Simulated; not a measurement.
# ScS under changes of volume

One of the cells (17.233 Å³/atom); the others are scaled copies at fixed shape and fractional positions:

```
Sc S
1.0
     0.00000    2.58300    2.58300
     2.58300    0.00000    2.58300
     2.58300    2.58300    0.00000
Sc S
1 1
Cartesian
  2.5830 2.5830 2.5830
  0.0000 0.0000 0.0000
```

```yaml
Program: an electronic-structure code
Functional: PBE
Potentials_or_basis: all-electron LAPW, scalar-relativistic
Cutoff: 239 eV (chosen from the basis error)
Basis_error_allowed: 0.0005 eV/atom
k_mesh: 9 × 9 × 9
Occupations: fermi-dirac, width 0.05 eV
Spin: no spin polarisation
```

| volume (Å³/atom) | energy over the lowest point (meV/atom) | pressure (GPa) |
| --- | --- | --- |
| 16.199 | 48.58 | 11.1 |
| 16.544 | ? | ? |
| 16.889 | 13.50 | 5.5 |
| 17.233 | 4.33 | 3.1 |
| 17.578 | 0.00 | 1.0 |
| 17.923 | 0.06 | -0.9 |
| 18.267 | 4.07 | -2.7 |

Q: What does the run at 16.544 Å³/atom give?

A: Energy over the lowest point 28.06 meV/atom; pressure 8.1 GPa.

Worked out: A Birch-Murnaghan fit of order 3 (a polynomial in V^(-2/3)) to the other rows has its minimum at 17.74 Å³/atom with B0 = V·E''(V) = 100 GPa and B' = 4.2. It gives 28.06 meV/atom at 16.544 Å³/atom, against the run's 28.06, and -dE/dV = 8.1 GPa, against 8.1.

Energies are extrapolated to zero smearing.

Timing: 7 timed runs behind this (PBE single point; inputs of 2 atoms) took 4.4 to 5.5 s of wall time each (median 5 s), on one thread of Intel Xeon 6975P-C (Granite Rapids). Launch command: `dft run input.yaml --threads 1 --pin off --max-ram 2560MiB --backend cpu --events-out ev --progress --plain --runs-dir out`. The hosts were shared, and the program was a development build.
